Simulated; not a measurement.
CaAs2Pd2:

```
Pd As Ca
1.0
    -2.15490    2.15490    5.11336
     2.15490   -2.15490    5.11336
     2.15490    2.15490   -5.11336
Pd As Ca
2 2 1
Cartesian
  2.1549 0.0000 2.5567
  0.0000 2.1549 2.5567
  0.0000 0.0000 6.3432
  0.0000 0.0000 3.8836
  0.0000 0.0000 0.0000
```

The cell is a database's computed one.

```yaml
Program: an electronic-structure code
Task: relaxation of cell and atoms
Functional: BLYP
Potentials_or_basis: built-in PAW
Cutoff: "420 eV (not typed: the program's choice for these potentials)"
k_mesh: 9 × 9 × 9
Occupations: fermi-dirac, width 0.05 eV
Spin: no spin polarisation
```

At the start: volume 19.00 Å³/atom.

Where does the relaxation end?

It ends after 7 steps and the volume is 20.79 Å³/atom (+9.4 %); space group I4/mmm (No. 139, to 0.05 Å).

The path:
```
step  energy change (eV)  largest force (eV/Å)  volume (Å³)
   1              0.0000                0.2101        94.98
   2             -0.1967                0.2005       104.38
   3             -0.2004                0.0838       103.90
   4             -0.2012                0.0066       103.86
   5             -0.2032                0.0065       103.86
   6             -0.2032                0.0016       103.94
   7             -0.2033                0.0017       103.94
```

Final structure:
```
Pd As Ca
1.0
    -2.23913    2.23913    5.18256
     2.23913   -2.23913    5.18256
     2.23913    2.23913   -5.18256
Pd As Ca
2 2 1
Direct
  0.25000 0.75000 0.50000
  0.75000 0.25000 0.50000
  0.62343 0.62343 0.00000
  0.37657 0.37657 0.00000
  0.00000 0.00000 0.00000
```

Caveat: the plane-wave basis is chosen anew once the cell has moved, so the energies of steps on either side of that aren't comparable; the PAW data sets come from PBE, with cores solved anew for the run's functional, which leaves a small shift of forces and pressure.

Time and hardware: the BLYP cell relaxation behind this (5 atoms in its input) took 27 s on 2 threads of Intel Xeon 6975P-C (Granite Rapids), with a peak memory of 0.73 GiB. Launch command: `dft run input.yaml --threads 2 --pin off --max-ram 5632MiB --backend cpu --events-out ev --progress --plain --runs-dir out`. The host was shared with other jobs. The program was a development build.
